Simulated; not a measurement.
A run on MgO2 (Pa-3) from a database structure left the output below. Cell and atoms come from a relaxation with PBEsol.

The cell given to it:
```xyz
12
Lattice="4.8410 0.0000 0.0000 0.0000 4.8410 0.0000 0.0000 0.0000 4.8410" Properties=species:S:1:pos:R:3 pbc="T T T"
Mg    0.0000    2.4205    2.4205
Mg    2.4205    2.4205    0.0000
Mg    2.4205    0.0000    2.4205
Mg    0.0000    0.0000    0.0000
O     1.9927    0.4278    4.4132
O     0.4278    4.4132    1.9927
O     4.4132    1.9927    0.4278
O     2.8483    2.8483    2.8483
O     1.9927    1.9927    1.9927
O     0.4278    2.8483    4.4132
O     4.4132    0.4278    2.8483
O     2.8483    4.4132    0.4278
```

Abridged output:
```
Functional definition: PBEsol
Crystal: 12 atoms, lattice volume = 113.450 Å³
Basis set: ecut = 420 eV, 2205 PW (Γ)
Bands: 56, of which v1, the nominal top of the filled ones, is band 44 counted from 1 (43 counted from 0)
Symmetry: 24 space group operations
k-points: 36 of 64 (irreducible under 1 space group operation, time reversal used)
SCF 1 converged in 8 iterations: F = -12135.541681 eV  dr2 = 6.40e-11
Free energy (F): -12135.541681 eV
Fermi energy:    6.953120 eV
--- Per-component energies (eV) ---
  E_band       = -1321.112729
  E_kinetic    = 1706.100703
  E_local      = -8045.268551
  E_nonlocal   = 771.171183
  E_hartree    = 2765.894847
  E_xc         = -699.984903
  E_vxc        = -900.005872
  E_paw        = -2338.964835
  E_vpaw       = -384.919965
  E_ewald      = -6295.027634
  E_core_change = 0.517752
--- Band table (eV; the first three rows and the last of 36) ---
  k-point 0: bands = […, 4.9888, 6.4561, 6.4561, 6.4561, 6.9531, 6.9531, 11.6145, 11.6145, 11.6145, 11.6342, …]
  k-point 1: bands = […, 5.4678, 6.4005, 6.4213, 6.6086, 6.7395, 6.9320, 11.1350, 11.3621, 11.5307, 11.5755, …]
  k-point 2: bands = […, 6.0795, 6.0795, 6.2317, 6.2317, 6.8273, 6.8273, 10.9914, 10.9914, 11.4776, 11.4776, …]
  k-point 35: bands = […, 6.2055, 6.2055, 6.3920, 6.3920, 6.3920, 6.3920, 11.5514, 11.5514, 11.5514, 11.5514, …]
--- Phonons (Γ-DFPT): 2 representative perturbations + reference, on 36 of 64 k-points ---
  Γ frequencies (cm⁻¹): 0.00 0.00 0.00 216.10 216.10 217.21 217.21 217.21 230.25 326.15 326.15 326.15 362.16 376.49 376.49 376.49 401.19 401.19 401.19 417.73 417.73 417.73 425.70 425.70 432.38 432.38 450.76 450.76 450.76 455.32 455.32 455.32 893.43 893.43 893.43 903.67
  ε∞ (high-frequency dielectric tensor):
        3.050629     0.000000     0.000000
        0.000000     3.050629     0.000000
        0.000000     0.000000     3.050629
  ε⁰ (static dielectric tensor: ions relaxed, cell fixed):
        6.630699     0.000000     0.000000
        0.000000     6.630699     0.000000
        0.000000     0.000000     6.630699
  ε⁰ − ε∞ (ionic part):
        3.580071     0.000000     0.000000
        0.000000     3.580071     0.000000
        0.000000     0.000000     3.580071
  Born effective charges Z* (e; rows j = field, columns β = displacement):
    site 0:
         2.03942   -0.16362   -0.10108
         0.10108    2.03942   -0.16362
         0.16362    0.10108    2.03942
    site 1:
         2.03942   -0.16362    0.10108
         0.10108    2.03942    0.16362
        -0.16362   -0.10108    2.03942
    site 2:
         2.03942    0.16362    0.10108
        -0.10108    2.03942   -0.16362
        -0.16362    0.10108    2.03942
    site 3:
         2.03942    0.16362   -0.10108
        -0.10108    2.03942    0.16362
         0.16362   -0.10108    2.03942
    site 4:
        -1.01971   -0.08777    0.05994
        -0.05994   -1.01971   -0.08777
         0.08777   -0.05994   -1.01971
    site 5:
        -1.01971   -0.08777   -0.05994
        -0.05994   -1.01971    0.08777
        -0.08777    0.05994   -1.01971
    site 6:
        -1.01971    0.08777   -0.05994
         0.05994   -1.01971   -0.08777
        -0.08777   -0.05994   -1.01971
    site 7:
        -1.01971    0.08777    0.05994
         0.05994   -1.01971    0.08777
         0.08777    0.05994   -1.01971
    site 8:
        -1.01971    0.08777    0.05994
         0.05994   -1.01971    0.08777
         0.08777    0.05994   -1.01971
    site 9:
        -1.01971    0.08777   -0.05994
         0.05994   -1.01971   -0.08777
        -0.08777   -0.05994   -1.01971
    site 10:
        -1.01971   -0.08777   -0.05994
        -0.05994   -1.01971    0.08777
        -0.08777    0.05994   -1.01971
    site 11:
        -1.01971   -0.08777    0.05994
        -0.05994   -1.01971   -0.08777
         0.08777   -0.05994   -1.01971
  optical modes at Γ without the LO–TO term, one row a degenerate level:
      ω (cm⁻¹)  modes    IR ((D/Å)²/amu)
        216.10      2             0.0000
        217.21      3             1.9841
        230.25      1             0.0000
        326.15      3            12.3524
        362.16      1             0.0000
        376.49      3            17.6887
        401.19      3             0.0000
        417.73      3            39.1380
        425.70      2             0.0000
        432.38      2             0.0000
        450.76      3            13.0114
        455.32      3             0.0000
        893.43      3             0.0000
        903.67      1             0.0000
  optical modes at Γ + LO–TO along q̂ = [1.0000, 0.0000, 0.0000]:
      ω (cm⁻¹)  modes    IR ((D/Å)²/amu)
        216.10      2             0.0000
        217.21      2             1.3228
        220.73      1             0.0937
        230.25      1             0.0000
        326.15      2             8.2349
        336.21      1             0.2531
        362.16      1             0.0000
        376.49      2            11.7925
        387.76      1             0.2492
        401.19      3             0.0000
        417.73      2            26.0920
        425.70      2             0.0000
        432.38      2             0.0000
        442.72      1             0.2294
        450.76      2             8.6743
        455.32      3             0.0000
        581.19      1            27.2328
        893.43      3             0.0000
        903.67      1             0.0000
  optical modes at Γ + LO–TO along q̂ = [0.0000, 1.0000, 0.0000]: as above
  optical modes at Γ + LO–TO along q̂ = [0.0000, 0.0000, 1.0000]: as above
```

Problem. Which of these blocks stood in the input: relax, gw, phonons, dielectric, magnetization (spin_orbit)?

Solution. phonons. Frequencies at Γ with ε∞ and Born charges come from phonons by dfpt with dielectric on.

Problem. Which k mesh was typed?

Solution. 4×4×4, Γ-centred.

Problem. How were the bands filled?

Solution. Fixed occupations.

It took 15 s on 1 × NVIDIA H100 80GB HBM3 with 2 threads of AMD EPYC 7R13 Processor (Zen 3) (shared host), load about 1.8 per core; peak host memory 2 GiB.

Calculated for a static, non-magnetic cell.

For a response run the program warns that the ground state's bands aren't all converged, so ε∞ carries an extra error.
